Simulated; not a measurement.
Point defect: In on an Al site in AlAs

Computed with an electronic-structure code, DFT PBE, scalar-relativistic, plane waves, PAW. (420 eV cutoff, 2×2×2 k-mesh, shifted by half a step, Gaussian smearing of 0.01 eV, collinear spin in charge +1, -1 alone)

Host crystal, relaxed:

```
Al As
1.0
     4.04165    0.00000    0.00000
    -2.02083    3.50017    0.00000
     0.00000    0.00000    6.64117
Al As
2 2
Direct
  0.33333 0.66667 0.00070
  0.66667 0.33333 0.50070
  0.33333 0.66667 0.37530
  0.66667 0.33333 0.87530
```

Supercell of 48 atoms, rows in host cell vectors: -2 -2 1; 2 0 1; 0 2 1. Atoms relax at the host's cell, keeping the symmetry that the supercell leaves at the site. The cell is small, so energies carry finite-size errors of tenths of an eV. The host's Kohn–Sham gap is 1.70 eV. Atoms are taken from and returned to the elements' standard states. Charged cells are corrected for image charges with the computed static dielectric tensor (mean 11.5) and aligned with the host's potential at far atoms (alignment terms reach 0.21 eV). No band-filling term is added, and the Fermi level counts from the host's valence band top.

Starting moments were lost in some runs.

Defect: In on an Al site at (0.333, 0.667, 0.001) of the host cell.

(1) What is the formation energy of the neutral defect?

(2) Does the neutral defect carry a moment, and how do its surroundings relax?

(3) Charges +1, 0, -1 were computed. Which is stable where in the gap?

Answers

(1) 0.62 eV.

(2) The neutral run had no spin polarisation, so a moment wasn't tested. The nearest neighbours before are 3 As at 2.48 Å, 1 As at 2.49 Å; after relaxation the atoms near the site are 4 As at 2.63 Å; the largest move is 0.15 Å.

(3) Among the charges computed the stable one is 0 at the valence band top and stays so across the gap. In charge +1, -1 the extra carrier would gain by moving to a band edge of the host, so it isn't bound in the gap. In charge +1, -1 the cell has partly filled bands: a level of the defect may be part filled, the carrier may sit in the host's bands, or levels may cross between the k points, so transitions that involve it are doubtful. Levels between neighbouring charges: (+1/0) -0.24 eV, (0/-1) 1.94 eV.

Run times: 7 of the runs behind this needed 1.9 s to 6.5 min of wall time each (median 35 s), on 1 to 4 threads of AMD EPYC 7R43 (Zen 3) or Arm Neoverse V1 (where recorded). Among them: PBE single point, 35 s on 4 threads; PBE relaxation (3 runs), 2.6 to 6.5 min each on 4 threads. Launch command of the longest: `dft run input.yaml --threads 4 --pin off --max-ram 10240MiB --backend cpu --events-out ev --progress --plain --runs-dir out`. The times give a sense of scale, and aren't a controlled comparison. Some machines were shared, and the program was a development build.
